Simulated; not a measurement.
**ZrC: a single-point run**

The task is a single-point run on ZrC. The structure is shown as the input types it.

Computed with an electronic-structure code (DFT, PBE, PAW with the program's default frozen-core files, scalar-relativistic (as first typed), unless a step's input says otherwise).

**1. Starting point**

Symmetry: Fm-3m, No. 225, cubic system. The conventional cell has a = 4.700 Å, b = 4.700 Å, c = 4.700 Å, α = 90.00°, β = 90.00°, γ = 90.00°. Around Zr (site symmetry m-3m) lie 6 C at 2.35 Å. Around C (site symmetry m-3m) lie 6 Zr at 2.35 Å.

As a file:

```cif
data_structure
_symmetry_space_group_name_H-M 'Fm-3m'
_symmetry_Int_Tables_number 225
_cell_length_a 4.7004
_cell_length_b 4.7004
_cell_length_c 4.7004
_cell_angle_alpha 90.000
_cell_angle_beta 90.000
_cell_angle_gamma 90.000
_cell_volume 103.85
loop_
_atom_site_label
_atom_site_type_symbol
_atom_site_symmetry_multiplicity
_atom_site_Wyckoff_symbol
_atom_site_fract_x
_atom_site_fract_y
_atom_site_fract_z
_atom_site_occupancy
Zr1 Zr 4 b 0.50000 0.00000 0.00000 1
C1 C 4 a 0.00000 0.00000 0.00000 1
```

**2. The calculation**

Contents of input.yaml:

```yaml
crystal:
  lattice:
    - [0.0, 2.35021, 2.35021]
    - [2.35021, 0.0, 2.35021]
    - [2.35021, 2.35021, 0.0]
  atoms:
    - { symbol: Zr, position: [0.5, 0.5, 0.5] }
    - { symbol: C, position: [0.0, 0.0, 0.0] }
kpoints:
  mp_grid: { grid: [15, 14, 16] }
  band_path:
    path:
      - [0.0, 0.0, 0.0]
      - [0.5, 0.0, 0.5]
      - [0.625, 0.25, 0.625]
      - [0.375, 0.375, 0.75]
      - [0.0, 0.0, 0.0]
      - [0.5, 0.5, 0.5]
      - [0.5, 0.25, 0.75]
      - [0.5, 0.0, 0.5]
    npoints: 14
scf:
  occupations: { method: fermi_dirac, width: 0.05 }
  max_iter: 80
hamiltonian:
  xc: pbe
  pseudopotentials: { kind: paw }
output:
  forces: true
  stress: true
  eigenvalues: true
  efg: { contact_densities: true }
  populations: true
```

Command:

```sh
$ dft run input.yaml --threads 1 --pin off --max-ram 2048MiB --backend cpu --events-out ev --progress --plain --runs-dir out
```

What happens when this is run?

The program finished normally, with warnings (gradients without spin orbit, symmetry narrowed by mesh). Its log warns: «crystal.symmetry: narrowed to the stabiliser of the k-point mesh — unitary ops 48 → 2; excluded 46 operations that carry a point of the 15×14×16 mesh (shift [0, 0 ...»

In the input, kpoints.mp_grid.grid is [15, 14, 16]. Unequal divisions along equivalent axes break the crystal's symmetry in the sampling.

Run again and compare: set kpoints.mp_grid.grid to [15, 15, 15].

Of two timed runs behind this (inputs of 2 atoms), the shorter took 9.5 s of wall time and the longer 29 s, on one thread of Arm Neoverse V2. The hosts were shared, and the program was a development build.
